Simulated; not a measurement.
## AlPd under strains and displacements

These are results of DFT PBEsol, scalar-relativistic, plane waves, PAW, not measurements.

Cutoff 420 eV; k points 14×14×14 on the computed 2-atom cell (Γ-centred); Gaussian smearing, width 0.10 eV; no spin polarisation.

Reference cell:

```yaml
crystal:
  lattice:
    - [3.05053, 0.00000, 0.00000]
    - [0.00000, 3.05053, 0.00000]
    - [0.00000, 0.00000, 3.05053]
  atoms:
    - { symbol: Al, position: [0.00000, 0.00000, 0.00000] }
    - { symbol: Pd, position: [0.50000, 0.50000, 0.50000] }
```

Each variant moves atoms of this cell by the vectors given, if any (Å), and then applies a symmetric strain (tensor components, Cartesian axes). The reference cell isn't relaxed at this level. Energies are per atom at zero smearing, counted from the lowest variant. Pressure is positive in compression.

1. strain (xx yy zz yz xz xy, %) 2.34 2.34 2.34 0.00 0.00 0.00
2. strain (xx yy zz yz xz xy, %) -0.51 -0.51 -0.51 0.00 0.00 0.00
3. strain (xx yy zz yz xz xy, %) 3.12 3.12 3.12 0.00 0.00 0.00
4. strain (xx yy zz yz xz xy, %) -0.17 -0.17 -0.17 0.00 0.00 0.00
5. strain (xx yy zz yz xz xy, %) -0.97 -0.97 -0.97 0.00 0.00 0.00
6. strain (xx yy zz yz xz xy, %) -0.33 -0.33 -0.33 0.00 0.00 0.00
7. strain (xx yy zz yz xz xy, %) 2.17 2.17 2.17 0.00 0.00 0.00

| result | ΔE (meV/atom) | P (GPa) |
| --- | --- | --- |
| A | 36.5 | -10.40 |
| B | 0.4 | 1.32 |
| C | 41.7 | -11.00 |
| D | 0.0 | 0.37 |
| E | 3.4 | 3.82 |
| F | 68.4 | -13.49 |
| G | 0.0 | -0.47 |

Task: Which variant gave which result?

Result: A is 7, B is 2, C is 1, D is 6, E is 5, F is 3, G is 4. The pressure falls as the cell grows: from the smallest volume to the largest the variants are 5, 2, 6, 4, 7, 1, 3.

Timing: 7 timed runs behind this (PBEsol single point; inputs of 2 atoms) took 1.4 to 1.9 s of wall time each (median 1.5 s), on one thread (processor not recorded). The program was a development build.
